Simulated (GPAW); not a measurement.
# PrAg (Pm-3m) in GPAW: convergence with plane-wave cutoff (eV)

Aim: find how far plane-wave cutoff (eV) must go before the results for PrAg settle, at PBE. This setting moves, with any that are tied to it; all else stays.

All numbers are computed with GPAW 26.7.0; they aren't measurements. Logs are shortened: lines on timing, memory, paths and dates and some standing lists are left out, and cuts for length are marked. The log counts tension as positive stress, the text compression.

## Step 1: The crystal as given

The structure is cubic, space group Pm-3m (No. 221). Conventional cell: a = 3.780 Å, b = 3.780 Å, c = 3.780 Å, α = 90.00°, β = 90.00°, γ = 90.00°. Pr (site symmetry m-3m) has 8 Ag at 3.27 Å as nearest neighbours. Ag (site symmetry m-3m) has 8 Pr at 3.27 Å as nearest neighbours.

## Step 2: With plane-wave cutoff (eV) 300

Contents of run.py:

```python
from ase.dft.bandgap import bandgap
from ase.io import read, write
from ase.units import GPa
from gpaw import GPAW, PW

atoms = read('PrAg.xyz')
atoms.set_initial_magnetic_moments([2.0, 0.0])

calc = GPAW(mode=PW(300),
            xc='PBE',
            kpts={'size': (5, 5, 5), 'gamma': True},
            occupations={'name': 'fermi-dirac', 'width': 0.05},
            nbands=31,
            convergence={'density': 1e-05, 'energy': 1e-05},
            maxiter=100,
            txt='gpaw.txt')
atoms.calc = calc
energy = atoms.get_potential_energy()
forces = atoms.get_forces()
stress = atoms.get_stress()
calc.write('gs.gpw')
write('result.traj', atoms)
print(f'Energy: {energy:.6f} eV')
print('Forces (eV/A):')
print(forces.round(4))
print('Stress (GPa):', (stress / GPa).round(3))
print('Moments:', calc.get_magnetic_moments().round(3))
print('Fermi level:', round(calc.get_fermi_level(), 4), 'eV')
print(f'Gap: {bandgap(calc)[0]:.4f} eV, direct: {bandgap(calc, direct=True)[0]:.4f} eV')
```

Contents of PrAg.xyz:

```xyz
2
Lattice="3.7800000000 0.0000000000 0.0000000000 0.0000000000 3.7800000000 0.0000000000 0.0000000000 0.0000000000 3.7800000000" Properties=species:S:1:pos:R:3 pbc="T T T"
Pr     1.8900000000      1.8900000000      1.8900000000
Ag     0.0000000000      0.0000000000      0.0000000000
```

Potentials or basis: GPAW PAW data sets (gpaw-data 1.2.1), pw.

Launch:

```
$ OMP_NUM_THREADS=1 python run.py
```

It took 19 s on 1 thread of Arm Neoverse V2, shared host; peak memory 0.15 GiB.

What came out:

| Item | Value |
| --- | --- |
| Free energy | -7.9806 eV |
| Pressure | -2.5 GPa |
| Band gap on the k mesh | none (metal or under the smearing width) |
| Net moment | 2.52 μB per cell |
| Site moments | Pr +2.15; Ag +0.01 μB |

## Step 3: With plane-wave cutoff (eV) 350

run.py: that of step 2 with these lines changed.

```diff
@@ -8,3 +8,3 @@
 
-calc = GPAW(mode=PW(300),
+calc = GPAW(mode=PW(350),
             xc='PBE',
```

PrAg.xyz is that of step 2.

Potentials or basis: GPAW PAW data sets (gpaw-data 1.2.1), pw.

Launch:

```
$ OMP_NUM_THREADS=1 python run.py
```

Run time: 27 s. Hardware: 1 thread of Arm Neoverse V2, shared host; peak memory 0.16 GiB.

What came out:

| Item | Value |
| --- | --- |
| Free energy | -8.1279 eV |
| Pressure | -2.7 GPa |
| Band gap on the k mesh | none (metal or under the smearing width) |
| Net moment | 2.52 μB per cell |
| Site moments | Pr +2.16; Ag +0.01 μB |

## Step 4: With plane-wave cutoff (eV) 400

run.py: that of step 3 with these lines changed.

```diff
@@ -8,3 +8,3 @@
 
-calc = GPAW(mode=PW(350),
+calc = GPAW(mode=PW(400),
             xc='PBE',
```

PrAg.xyz is that of step 3.

Launch:

```
$ OMP_NUM_THREADS=1 python run.py
```

Wall time 28 s (1 thread of Arm Neoverse V2, shared host); peak memory 0.16 GiB.

What came out:

```
Free energy            : -8.2429 eV
Pressure               : -2.1 GPa
Band gap on the k mesh : none (metal or under the smearing width)
Net moment             : 2.52 μB per cell
Site moments           : Pr +2.16; Ag +0.01 μB
```

## Step 5: With plane-wave cutoff (eV) 500

run.py: that of step 4 with these lines changed.

```diff
@@ -8,3 +8,3 @@
 
-calc = GPAW(mode=PW(400),
+calc = GPAW(mode=PW(500),
             xc='PBE',
```

PrAg.xyz is that of step 4.

Launch:

```
$ OMP_NUM_THREADS=1 python run.py
```

Run time: 28 s. Hardware: 1 thread of Arm Neoverse V2, shared host; peak memory 0.18 GiB.

What came out:

| Property | Result |
| --- | --- |
| Free energy | -8.3279 eV |
| Pressure | -0.9 GPa |
| Band gap on the k mesh | none (metal or under the smearing width) |
| Net moment | 2.52 μB per cell |
| Site moments | Pr +2.17; Ag +0.01 μB |

## Step 6: With plane-wave cutoff (eV) 600

run.py: that of step 5 with these lines changed.

```diff
@@ -8,3 +8,3 @@
 
-calc = GPAW(mode=PW(500),
+calc = GPAW(mode=PW(600),
             xc='PBE',
```

PrAg.xyz is that of step 5.

Potentials or basis: GPAW PAW data sets (gpaw-data 1.2.1), pw.

Launch:

```
$ OMP_NUM_THREADS=1 python run.py
```

It took 45 s on 1 thread of Arm Neoverse V2, shared host; peak memory 0.2 GiB.

Results (log left out):

| Property | Result |
| --- | --- |
| Free energy | -8.3335 eV |
| Pressure | -0.7 GPa |
| Band gap on the k mesh | none (metal or under the smearing width) |
| Net moment | 2.52 μB per cell |
| Site moments | Pr +2.17; Ag +0.01 μB |

## Step 7: With plane-wave cutoff (eV) 700

run.py: that of step 6 with these lines changed.

```diff
@@ -8,3 +8,3 @@
 
-calc = GPAW(mode=PW(600),
+calc = GPAW(mode=PW(700),
             xc='PBE',
```

PrAg.xyz is that of step 6.

Launch:

```
$ OMP_NUM_THREADS=1 python run.py
```

Run time: 48 s. Hardware: 1 thread of Arm Neoverse V2, shared host; peak memory 0.21 GiB.

It converged, with:

* Free energy: -8.3396 eV
* Pressure: -0.8 GPa
* Band gap on the k mesh: none (metal or under the smearing width)
* Net moment: 2.52 μB per cell
* Site moments: Pr +2.17; Ag +0.01 μB

## Step 8: With plane-wave cutoff (eV) 800

run.py: that of step 7 with these lines changed.

```diff
@@ -8,3 +8,3 @@
 
-calc = GPAW(mode=PW(700),
+calc = GPAW(mode=PW(800),
             xc='PBE',
```

PrAg.xyz is that of step 7.

Launch:

```
$ OMP_NUM_THREADS=1 python run.py
```

It took 50 s on 1 thread of Arm Neoverse V2, shared host; peak memory 0.22 GiB.

It converged, with:

* Free energy: -8.3434 eV
* Pressure: -0.7 GPa
* Band gap on the k mesh: none (metal or under the smearing width)
* Net moment: 2.52 μB per cell
* Site moments: Pr +2.17; Ag +0.01 μB

## Step 9: With plane-wave cutoff (eV) 1000

run.py: that of step 8 with these lines changed.

```diff
@@ -8,3 +8,3 @@
 
-calc = GPAW(mode=PW(800),
+calc = GPAW(mode=PW(1000),
             xc='PBE',
```

PrAg.xyz is that of step 8.

Potentials or basis: GPAW PAW data sets (gpaw-data 1.2.1), pw.

Launch:

```
$ OMP_NUM_THREADS=1 python run.py
```

It took 74 s on 1 thread of Arm Neoverse V2, shared host; peak memory 0.25 GiB.

Results (log left out):

- Free energy: -8.3445 eV
- Pressure: -0.7 GPa
- Band gap on the k mesh: none (metal or under the smearing width)
- Net moment: 2.52 μB per cell
- Site moments: Pr +2.17; Ag +0.01 μB

## Step 10: With plane-wave cutoff (eV) 1200

run.py: that of step 9 with these lines changed.

```diff
@@ -8,3 +8,3 @@
 
-calc = GPAW(mode=PW(1000),
+calc = GPAW(mode=PW(1200),
             xc='PBE',
```

PrAg.xyz is that of step 9.

Potentials or basis: GPAW PAW data sets (gpaw-data 1.2.1), pw.

Launch:

```
$ OMP_NUM_THREADS=1 python run.py
```

gpaw.txt:

```text
__  _  _
 | _ |_)|_||  |
 |__||  | ||/\| - 26.7.0

Input parameters:
  mode=PW(ecut=1200.0),
  convergence={'density': 1e-05, 'energy': 1e-05},
  kpts=MonkhorstPack(size=(5, 5, 5), gamma=True),
  maxiter=100,
  nbands=31,
  occupations=Occupations(name='fermi-dirac', width=0.05),
  xc=XC(name='PBE')

Diagonalizing LCAO Hamiltonian
Converting LCAO to pw mode
   .--------.
  /|        |
 * |        |
 | |        |
 | |  Pr    |
 | .--------.
 |/        /
 Ag-------*

Atoms  # Å, Bohr magnetons
|   | symbol |        x |        y |        z |    initial magnetic moments |
|---|--------|----------|----------|----------|-----------------------------|
| 0 |     Pr | 1.890000 | 1.890000 | 1.890000 | ( 0.0000,  0.0000,  2.0000) |
| 1 |     Ag | 0.000000 | 0.000000 | 0.000000 | ( 0.0000,  0.0000,  0.0000) |

Unit cell  # Å
| periodic |        x |        y |        z |  lengths |    angles |
|----------|----------|----------|----------|----------|-----------|
|      yes | 3.780000 | 0.000000 | 0.000000 | 3.780000 | 90.000000 |
|      yes | 0.000000 | 3.780000 | 0.000000 | 3.780000 | 90.000000 |
|      yes | 0.000000 | 0.000000 | 3.780000 | 3.780000 | 90.000000 |

Number of symmetries: 48
Symmetry operations  # r_c * U_cc + t_c -> r_c
|    | kind |            matrix            |
|----|------|------------------------------|
|  0 |  E   |  1, 0, 0,  0, 1, 0,  0, 0, 1 |
|  1 |  σ   |  1, 0, 0,  0, 1, 0,  0, 0,-1 |
|  2 |  σ   |  1, 0, 0,  0, 0, 1,  0, 1, 0 |
|  3 |  C4  |  1, 0, 0,  0, 0, 1,  0,-1, 0 |
|  4 |  C4  |  1, 0, 0,  0, 0,-1,  0, 1, 0 |
|  5 |  σ   |  1, 0, 0,  0, 0,-1,  0,-1, 0 |
|  6 |  σ   |  1, 0, 0,  0,-1, 0,  0, 0, 1 |
|  7 |  C2  |  1, 0, 0,  0,-1, 0,  0, 0,-1 |
|  8 |  σ   |  0, 1, 0,  1, 0, 0,  0, 0, 1 |
|  9 |  C2  |  0, 1, 0,  1, 0, 0,  0, 0,-1 |
| 10 |  C3  |  0, 1, 0,  0, 0, 1,  1, 0, 0 |
| 11 |  S6  |  0, 1, 0,  0, 0, 1, -1, 0, 0 |
| 12 |  S6  |  0, 1, 0,  0, 0,-1,  1, 0, 0 |
| 13 |  C3  |  0, 1, 0,  0, 0,-1, -1, 0, 0 |
| 14 |  C4  |  0, 1, 0, -1, 0, 0,  0, 0, 1 |
| 15 |  S4  |  0, 1, 0, -1, 0, 0,  0, 0,-1 |
| 16 |  C3  |  0, 0, 1,  1, 0, 0,  0, 1, 0 |
| 17 |  S6  |  0, 0, 1,  1, 0, 0,  0,-1, 0 |
| 18 |  σ   |  0, 0, 1,  0, 1, 0,  1, 0, 0 |
| 19 |  C4  |  0, 0, 1,  0, 1, 0, -1, 0, 0 |
| 20 |  C2  |  0, 0, 1,  0,-1, 0,  1, 0, 0 |
| 21 |  S4  |  0, 0, 1,  0,-1, 0, -1, 0, 0 |
| 22 |  S6  |  0, 0, 1, -1, 0, 0,  0, 1, 0 |
| 23 |  C3  |  0, 0, 1, -1, 0, 0,  0,-1, 0 |
| 24 |  S6  |  0, 0,-1,  1, 0, 0,  0, 1, 0 |
| 25 |  C3  |  0, 0,-1,  1, 0, 0,  0,-1, 0 |
| 26 |  C4  |  0, 0,-1,  0, 1, 0,  1, 0, 0 |
| 27 |  σ   |  0, 0,-1,  0, 1, 0, -1, 0, 0 |
| 28 |  S4  |  0, 0,-1,  0,-1, 0,  1, 0, 0 |
| 29 |  C2  |  0, 0,-1,  0,-1, 0, -1, 0, 0 |
| 30 |  C3  |  0, 0,-1, -1, 0, 0,  0, 1, 0 |
| 31 |  S6  |  0, 0,-1, -1, 0, 0,  0,-1, 0 |
| 32 |  C4  |  0,-1, 0,  1, 0, 0,  0, 0, 1 |
| 33 |  S4  |  0,-1, 0,  1, 0, 0,  0, 0,-1 |
| 34 |  S6  |  0,-1, 0,  0, 0, 1,  1, 0, 0 |
| 35 |  C3  |  0,-1, 0,  0, 0, 1, -1, 0, 0 |
| 36 |  C3  |  0,-1, 0,  0, 0,-1,  1, 0, 0 |
| 37 |  S6  |  0,-1, 0,  0, 0,-1, -1, 0, 0 |
| 38 |  σ   |  0,-1, 0, -1, 0, 0,  0, 0, 1 |
| 39 |  C2  |  0,-1, 0, -1, 0, 0,  0, 0,-1 |
| 40 |  σ   | -1, 0, 0,  0, 1, 0,  0, 0, 1 |
| 41 |  C2  | -1, 0, 0,  0, 1, 0,  0, 0,-1 |
| 42 |  C2  | -1, 0, 0,  0, 0, 1,  0, 1, 0 |
| 43 |  S4  | -1, 0, 0,  0, 0, 1,  0,-1, 0 |
| 44 |  S4  | -1, 0, 0,  0, 0,-1,  0, 1, 0 |
| 45 |  C2  | -1, 0, 0,  0, 0,-1,  0,-1, 0 |
| 46 |  C2  | -1, 0, 0,  0,-1, 0,  0, 0, 1 |
| 47 |  i   | -1, 0, 0,  0,-1, 0,  0, 0,-1 |

BZ-sampling:
  Number of BZ points: 125
  Number of IBZ points: 10

  Monkhorst-Pack size: [5, 5, 5]
  Monkhorst-Pack shift: [0, 0, 0]

K-points  # in reciprocal-cell coordinates
|   |                                coordinates |     weight |
|---|--------------------------------------------|------------|
| 0 | (  0.00000000,   0.00000000,   0.00000000) | 0.00800000 |
| 1 | (  0.20000000,   0.00000000,   0.00000000) | 0.04800000 |
| 2 | (  0.20000000,   0.20000000,   0.00000000) | 0.09600000 |
| 3 | (  0.20000000,   0.20000000,   0.20000000) | 0.06400000 |
| 4 | (  0.40000000,   0.00000000,   0.00000000) | 0.04800000 |
| 5 | (  0.40000000,   0.20000000,   0.00000000) | 0.19200000 |
| 6 | (  0.40000000,   0.20000000,   0.20000000) | 0.19200000 |
| 7 | (  0.40000000,   0.40000000,   0.00000000) | 0.09600000 |
| 8 | (  0.40000000,   0.40000000,   0.20000000) | 0.19200000 |
| 9 | (  0.40000000,   0.40000000,   0.40000000) | 0.06400000 |

Plane wave coefficients: 5111
Cutoff: 1200.0 eV

Spin-components: 2 (collinear spins)
Bands:           31
Projectors:      14
Spin-degeneracy: 1
Datatype:        complex128

Parallelization:
  kpt:    1
  domain: 1
  band:   1

Density:
  Valence electrons: 30.0
  Components: 2
  Grid points: [32 32 32]
  Charge: 0.0  # |e|

Potential:
  Grid points: [32 32 32]

species:
  Pr:
    name:    Praseodymium
    Z:       59.0
    valence: 13
    core:    46
    charge:  0.0  # [|e|]
    compensation charges:
      type: gauss
      rc: 0.35  # [Å]
      lmax: 2
    cutoffs:
      filter: 1.17  # [Å]
      core: 2.12  # [Å]
    projectors
    | kind |    occ | energy [eV] | rcut [Å] |
    |------|--------|-------------|----------|
    |   5s |  2.000 |     -39.028 |    1.164 |
    |   6s |  2.000 |      -3.462 |    1.164 |
    |   5p |  6.000 |     -21.474 |    1.164 |
    |   6p |  0.000 |      -1.245 |    1.164 |
    |   5d |  0.000 |      -2.024 |    1.164 |
    |   4f |  3.000 |      -1.247 |    1.164 |
    |    d |        |      25.188 |    1.164 |
    |    f |        |      25.964 |    1.164 |

    Using partial waves for Pr as LCAO basis

  Ag:
    name:    Silver
    Z:       47.0
    valence: 17
    core:    30
    charge:  0.0  # [|e|]
    compensation charges:
      type: gauss
      rc: 0.40  # [Å]
      lmax: 2
    cutoffs:
      filter: 2.35  # [Å]
      core: 2.19  # [Å]
    projectors
    | kind |    occ | energy [eV] | rcut [Å] |
    |------|--------|-------------|----------|
    |   5s |  1.000 |      -4.401 |    1.286 |
    |   4p |  6.000 |     -58.577 |    1.328 |
    |   5p |  0.000 |      -0.738 |    1.328 |
    |   4d | 10.000 |      -7.446 |    1.180 |
    |    s |        |      22.811 |    1.286 |
    |    d |        |      19.766 |    1.180 |

    Using partial waves for Ag as LCAO basis

Reference energy: -395957.373543  # eV

eigensolver:
  PPCG
  Converge bands: occupied
  niter=2

density mixing:
  MSR1-Mixer
  Pratt-step length: 0.05
  Maximum mixing coefficient: 0.75
  Old densities: 10
  SVD Regularization: 0.005
  Good broyden scale: 1.0
  Trust region scale: 1.0
  Backstep threshold: 4.0
  History deletion threshold: 6.0
  Fourier metric: weight=20.0, sigma=0.015

occupation numbers:
  Fermi-Dirac:
    width: 0.0500  # eV

poisson solver:
  ecut: 9600.0  # eV

xc functional:
  name: PBE with 2 nearest neighbor stencil

convergence criteria:
- Maximum integral of absolute [dens]ity change: 1e-05 electrons / valence electron
- Maximum [total energy] change in last 3 cyles: 1e-05 eV / valence electron
- Maximum integral of absolute [eigenst]ate change: 4e-08 eV^2 / valence electron
maximum number of iterations: 100

SCF iterations
|iter     | |      energy | eigst |  dens |  magmom |
|---------|-|-------------|-------|-------|---------|
|iter:   1| |  -18.081079 | -0.27 |       |  +2.0034|
|iter:   2| |  -13.659139 | -1.99 | -0.61 |  +1.9044|
|iter:   3| | -103.155460 | +0.82 | -0.65 |  +0.9225|
|iter:   4| |  -11.310142 | -0.26 | -0.07 |  +0.9721|
|iter:   5| |   -9.014514 | -1.31 | -0.96 |  +1.2702|
|iter:   6| |   -8.748680 | -1.72 | -1.15 |  +1.2205|
|iter:   7| |   -8.320276 | -1.88 | -0.83 |  +1.4050|
|iter:   8| |   -8.272306 | -3.46 | -1.29 |  +1.4077|
|iter:   9| |   -8.292017 | -3.87 | -1.30 |  +1.4411|
|iter:  10| |   -8.197018 | -2.43 | -1.33 |  +1.7009|
|iter:  11| |   -8.304954 | -2.59 | -1.48 |  +1.9335|
|iter:  12| |   -8.265877 | -2.93 | -1.48 |  +2.1216|
|iter:  13| |   -8.269889 | -4.31 | -1.84 |  +2.2576|
|iter:  14| |   -8.270897 | -3.55 | -1.94 |  +2.4402|
|iter:  15| |   -8.271023 | -4.75 | -2.35 |  +2.5078|
|iter:  16| |   -8.271138c| -5.08 | -2.48 |  +2.5107|
|iter:  17| |   -8.271205c| -5.91 | -3.17 |  +2.5135|
|iter:  18| |   -8.271201c| -7.55c| -3.75 |  +2.5162|
|iter:  19| |   -8.271186c| -7.60c| -4.05 |  +2.5180|
|iter:  20| |   -8.271182c| -7.81c| -4.65 |  +2.5181|
|iter:  21| |   -8.271180c| -8.24c| -5.04c|  +2.5183|

Converged in 21 steps
Energy contributions relative to reference atoms: (reference = -395957.373543)

Energy contributions:
  Kinetic:         -50.109943
  Coulomb:          39.778700
  Zero:              2.158334
  External:          0.000000
  Xc:               -0.023810
  Entropy:          -0.148920
  Spinorbit:         0.000000
  ----------------------------
  Free energy:      -8.345640
  Extrapolated:     -8.271180

dipole moment: (-11.940871, -11.940871, -11.940871)  # |e|*Ang

Total magnetic moment: (0.000000, 0.000000, 2.518304)

Local magnetic moments
|        x |        y |        z |
|----------|----------|----------|
| 0.000000 | 0.000000 | 2.169889 |  # Pr   0
| 0.000000 | 0.000000 | 0.007868 |  # Ag   1

Fermi level: 8.874
Eigenvalues  # (at kpt = [0.000, 0.000, 0.000])
| band index |      eig [eV] | occ [0-1] |      eig [eV] | occ [0-1] |
|------------|---------------|-----------|---------------|-----------|
|          0 |       -46.932 |     1.000 |       -46.931 |     1.000 |
|        ... |               |           |               |           |
|          5 |        -9.187 |     1.000 |        -8.314 |     1.000 |
|          6 |        -9.187 |     1.000 |        -8.314 |     1.000 |
|          7 |         3.421 |     1.000 |         3.648 |     1.000 |
|          8 |         3.685 |     1.000 |         3.734 |     1.000 |
|          9 |         3.685 |     1.000 |         3.734 |     1.000 |
|         10 |         4.328 |     1.000 |         4.333 |     1.000 |
[... 8 lines left out ...]
|         19 |         9.043 |     0.033 |        10.412 |     0.000 |
|         20 |         9.149 |     0.004 |        10.412 |     0.000 |
|        ... |               |           |               |           |
|         30 |        21.752 |     0.000 |        21.991 |     0.000 |

No gap
No difference between direct/indirect transitions

Forces  # eV/Ang
|        x |        y |        z |
|----------|----------|----------|
| -0.00000 | -0.00000 | -0.00000 |  # Pr   0
| -0.00000 |  0.00000 | -0.00000 |  # Ag   1

Stress tensor  # eV/Ang^3
|        x |        y |        z |
|----------|----------|----------|
| 0.004122 | 0.000000 | 0.000000 |
| 0.000000 | 0.004122 | 0.000000 |
| 0.000000 | 0.000000 | 0.004122 |

# Writing to gs.gpw (mode='')
```

It took 85 s on 1 thread of Arm Neoverse V2, shared host; peak memory 0.31 GiB.

What came out:

```yaml
Free_energy: -8.3456 eV
Pressure: -0.7 GPa
Band_gap_on_the_k_mesh: none (metal or under the smearing width)
Net_moment: 2.52 μB per cell
Site_moments: Pr +2.17; Ag +0.01 μB
```

## Step 11: Result

| plane-wave cutoff (eV) | energy less the tightest run, at zero smearing (meV/atom) | pressure (GPa) | largest site moment (μB) | SCF cycles | CPU time (s) | peak memory (GiB) |
| --- | --- | --- | --- | --- | --- | --- |
| 300 | 182.24 | -2.52 | 2.15 | 21 | 19 | 0.15 |
| 350 | 108.69 | -2.71 | 2.16 | 21 | 27 | 0.16 |
| 400 | 51.32 | -2.13 | 2.16 | 21 | 28 | 0.16 |
| 500 | 8.84 | -0.88 | 2.17 | 21 | 28 | 0.18 |
| 600 | 6.03 | -0.72 | 2.17 | 21 | 45 | 0.2 |
| 700 | 3.00 | -0.76 | 2.17 | 21 | 48 | 0.21 |
| 800 | 1.12 | -0.68 | 2.17 | 21 | 50 | 0.22 |
| 1000 | 0.56 | -0.68 | 2.17 | 21 | 74 | 0.25 |
| 1200 | 0.00 | -0.66 | 2.17 | 21 | 85 | 0.31 |

Against the tightest run, the energy stays within 1 meV/atom from 1000 on; the pressure stays within 0.1 GPa from 600 on; the largest site moment stays within 0.02 μB from 300 on. The tightest run that finished is the yardstick and may itself not be fully converged.

Caveats: one-centre terms of the f shell are cut off; the magnetic or orbital state may not be the lowest; spin-orbit coupling is left out, which moves the levels of the heavy elements; without U or exact exchange the f levels are misplaced, which can close gaps and shift moments and volumes.
